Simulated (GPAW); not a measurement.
Runs of GPAW 26.7.0 on NiO. The structure is cubic, space group Fm-3m (No. 225). The conventional cell has a = 4.172 Å, b = 4.172 Å, c = 4.172 Å, α = 90.00°, β = 90.00°, γ = 90.00°. Ni (site symmetry m-3m) is surrounded by 6 O at 2.09 Å. O (site symmetry m-3m) is surrounded by 6 Ni at 2.09 Å. 

| task | level | potentials or basis | cell | k mesh | cutoff (eV) | smearing | maxiter | optimizer | fmax | max steps | convergence | other keys | gap on the mesh (eV) | pressure (GPa) | moment (μB) | relaxed volume (Å³/atom) |
| --- | --- | --- | --- | --- | --- | --- | --- | --- | --- | --- | --- | --- | --- | --- | --- | --- |
| hyperfine couplings | PBE | GPAW PAW data sets (gpaw-data 1.2.1), pw | as given | 11 × 11 × 11 | 800 | fermi-dirac 0.05 eV | 150 | - | - | - | - | - | none | (b) | 1.70 | - |
| relaxation of cell and atoms | PBEsol+D4 | PAW data sets generated in the run's folder for this functional, pw | relaxed | 9 × 9 × 9 | 800 | fermi-dirac 0.05 eV | 150 | BFGS | 0.02 eV/Å | 60 | density=1e-05 forces=0.0001 | - | none | -0.1 | 1.06 | 8.77 |
| relaxation of cell and atoms | PBEsol+D3(BJ) | PAW data sets generated in the run's folder for this functional, pw | relaxed | 9 × 9 × 9 | 800 | fermi-dirac 0.05 eV | 150 | BFGS | 0.02 eV/Å | 60 | density=1e-05 forces=0.0001 | - | none | 0.0 | 1.06 | 8.78 |
| band structure | LDA | PAW data sets generated in the run's folder for this functional, pw | as given | 8 × 8 × 8 | 800 | fermi-dirac 0.05 eV | 150 | - | - | - | - | - | - | -15.6 | 0.71 | - |
| phonons | PBEsol+D3 | PAW data sets generated in the run's folder for this functional, pw | atoms relaxed | 11 × 11 × 11 | 780 | fermi-dirac 0.025 eV | 80 | - | - | - | density=1e-06 eigenstates=1e-09 | several, not listed | none | -9.2 | (a) | - |

Alike in all rows: spin collinear, ferromagnetic start.

**Question.** Estimate the missing entries.

**Answer.** (a) 0.62; (b) 9.5.

Caveats: the stock nickel data set gives pressures a few GPa off other programs; a cell with one magnetic atom can't hold antiferromagnetic order, which such compounds often take; semilocal functionals often make such compounds metallic where correlation or magnetic order opens a gap, which also shifts bond lengths; pairwise dispersion overbinds metals, which lowers pressure and volume (some runs); each step starts from the last one's moments, so a moment once lost doesn't come back (some runs); the real-space grid changes only in steps as the cell moves (some runs); the dipolar part lacks the spin inside other atoms' spheres (some runs).

A gap of «none» marks a metal or a gap under the smearing width.

Cost: 5 timed runs behind this took 37 s to 5.7 min of wall time each (median 1.7 min), on one thread of AMD EPYC 7B13 (Zen 3) or Arm Neoverse V2. Among them: LDA band structure (2 atoms), 37 s; PBEsol+D3(BJ) cell relaxation (2 atoms), 1.7 min; PBEsol+D4 cell relaxation (2 atoms), 3.8 min; PBEsol+D3 phonon run, 5.7 min. This isn't a like-for-like benchmark. The hosts were shared with other jobs, which can slow a run.
